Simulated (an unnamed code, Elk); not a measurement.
# What spin–orbit coupling does to the bands of ZrB

```yaml
crystal:
  lattice:
    - [0.00000, 2.32500, 2.32500]
    - [2.32500, 0.00000, 2.32500]
    - [2.32500, 2.32500, 0.00000]
  atoms:
    - { symbol: Zr, position: [0.00000, 0.00000, 0.00000] }
    - { symbol: B, position: [0.50000, 0.50000, 0.50000] }
```

Atom numbers follow the list: Zr1, B2.

The conventional cell has a = 4.650 Å, b = 4.650 Å, c = 4.650 Å, α = 90.00°, β = 90.00°, γ = 90.00°. Zr (atom 1) has 6 B at 2.33 Å as nearest neighbours. B (atom 2) is surrounded by 6 Zr at 2.33 Å.

The geometry is COD entry 9008776, unchecked; take it as a test cell.

Spin polarisation is left out, and whether a magnetic state lies lower isn't shown here.

Methods: DFT, PBE, all-electron APW+lo, Dirac cores, scalar-relativistic bands (Elk 11.2.3 with local patches); DFT, PBE, all-electron APW+lo, Dirac cores, scalar-relativistic bands with second-variational spin-orbit coupling (Elk 11.2.3 with local patches).

Numerical set-up: a Γ-centred 11×11×11 k mesh, Fermi–Dirac smearing of 0.0544 eV, R·Kmax = 8 on the mean sphere radius, lmax = 10, no spin polarisation; the unnamed code's LAPW agrees with Elk's plain run of this crystal in finding no gap (where the two part, Elk's levels and gaps are left out).

Levels between -6 and 4 eV, each run counted from its own valence-band top where it has a gap, else its Fermi level. Scalar levels are listed once for both spins; with the coupling every spinor state is counted. Levels near the edges of the range can cross them.

(1) At Γ (0.000, 0.000, 0.000) the scalar-relativistic levels are 1.91 (×3), 3.71 (×2), 3.86 (×3). What are they with spin–orbit coupling?

(2) At X (0.500, 0.000, 0.500) the scalar-relativistic levels are -1.14, -0.31, 2.56 (×2). What are they with spin–orbit coupling?

Answers

(1) 1.89 (×4), 1.96 (×2), 3.71 (×4), 3.81 (×2), 3.88 (×4).

(2) -1.14 (×2), -0.32 (×2), 2.49 (×2), 2.63 (×2).

Wall-clock times with 2 atoms in the input: unnamed code, 20 s, on one thread (processor not recorded). The unnamed code was a development build.
